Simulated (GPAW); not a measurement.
Runs of GPAW 26.7.0 on Cu2O (Cuprite). The structure is cubic, space group Pn-3m (No. 224). The conventional cell has a = 4.260 Å, b = 4.260 Å, c = 4.260 Å, α = 90.00°, β = 90.00°, γ = 90.00°. Cu (site symmetry -3m) has 2 O at 1.84 Å as nearest neighbours. O (site symmetry -43m) has 4 Cu at 1.84 Å as nearest neighbours. 

```csv
task,level,potentials or basis,cell,smearing,optimizer,fmax,max steps,convergence,eigensolver,gap on the mesh (eV),pressure (GPa),relaxed volume (Å³/atom)
relaxation of cell and atoms,revPBE,"the program's PAW data sets (release 1.2.1) made for this functional, pw",relaxed,fermi-dirac 0.05 eV,BFGS,0.05 eV/Å,60,density=1e-05 forces=0.0001,-,(c),0.1,13.86
band structure,BLYP,"PAW data sets generated in the run's folder for this functional, pw",as given,fermi-dirac 0.05 eV,-,-,-,-,davidson,0.67,(b),-
relaxation of cell and atoms,BLYP,"PAW data sets generated in the run's folder for this functional, pw",relaxed,fermi-dirac 0.05 eV,BFGS,0.02 eV/Å,40,density=1e-05 forces=0.0001,davidson,(a),0.1,13.85
single point,PBE,"GPAW PAW data sets (gpaw-data 1.2.1), pw",as given,gaussian 0.012 eV,-,-,-,-,-,0.54,5.4,-
```

Alike in all rows: no spin polarisation; k mesh 6 × 6 × 6; cutoff (eV) 800.

**Question.** Estimate the missing entries.

**Answer.** (a) 0.51; (b) 8.8; (c) 0.40.

Caveats: with these Cu and Au data sets, volumes or pressures lay over 1.5 % or 2 GPa off other programs in two to four cells of ten; the real-space grid changes only in steps as the cell moves (some runs).

A k mesh can miss the band edges.

Wall-clock times with 6 atoms in the input: PBE single point, 82 s; BLYP cell relaxation, 4.9 min; revPBE cell relaxation, 5.6 min; BLYP band structure, 6 min. They ran on one thread of Arm Neoverse V2. Each time covers all that its run computed. The hosts were shared with other jobs, which can slow a run.
